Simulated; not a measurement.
# YRh$_{2}$: do energies and stresses tell the same story?

Theory: DFT PBE, scalar-relativistic, plane waves, PAW.

Plane waves to 420 eV, a k mesh through Γ of 8×8×8 on the computed 6-atom cell and Gaussian smearing (0.10 eV); no spin polarisation.

Relaxed cell: Fd-3m, a = 7.546 Å, b = 7.546 Å, c = 7.546 Å, α = 90.00°, β = 90.00°, γ = 90.00°, 6 atoms in the primitive cell. Whether it is the stable form of this composition wasn't checked.

Energies at zero smearing and pressures from the stress tensor, at volumes with shape and atoms relaxed:
```json
{"V (Å³/atom)": "15.757", "E − E(first) (meV/atom)": "0.00", "P (GPa)": "26.36"}
{"V (Å³/atom)": "16.294", "E − E(first) (meV/atom)": "-73.95", "P (GPa)": "18.01"}
{"V (Å³/atom)": "16.831", "E − E(first) (meV/atom)": "-122.15", "P (GPa)": "10.97"}
{"V (Å³/atom)": "17.368", "E − E(first) (meV/atom)": "-148.61", "P (GPa)": "5.02"}
{"V (Å³/atom)": "17.906", "E − E(first) (meV/atom)": "-156.71", "P (GPa)": "0.00"}
{"V (Å³/atom)": "18.443", "E − E(first) (meV/atom)": "-149.30", "P (GPa)": "-4.25"}
{"V (Å³/atom)": "18.980", "E − E(first) (meV/atom)": "-128.80", "P (GPa)": "-7.83"}
{"V (Å³/atom)": "19.696", "E − E(first) (meV/atom)": "-84.60", "P (GPa)": "-11.74"}
```

Question: Check P = −dE/dV between neighbouring volumes, and get the bulk modulus from the pressures alone.

Answer: With 1 eV/Å³ = 160.2 GPa:
```
middle V (Å³/atom)  −ΔE/ΔV (GPa) mean P (GPa)
            16.026        22.058        22.186
            16.563        14.374        14.490
            17.100         7.894         7.994
            17.637         2.414         2.507
            18.174        -2.209        -2.127
            18.711        -6.116        -6.038
            19.338        -9.886        -9.784
```

The two differ by 0.13 GPa at most. The mean of two end pressures misses the average over a step by about ΔV² P″/12, up to 0.12 GPa here; with that taken off 0.03 GPa remains. The stress is the derivative of the free energy, not of the energy at zero smearing, and with free energies 0.00 GPa remains. Around V = 17.906 Å³/atom, the two neighbours give B = −V ΔP/ΔV = 17.906 × 9.27 / 1.074 = 154.5 GPa, against B0 = 153.8 GPa from the Birch–Murnaghan fit of the energies.

Wall times with 6 atoms in the input, where recorded: PBE single point (8 runs), 6.4 to 60 s each; PBE cell relaxation, 44 s. They ran on one thread (processor not recorded). This isn't a like-for-like benchmark. The program was a development build.
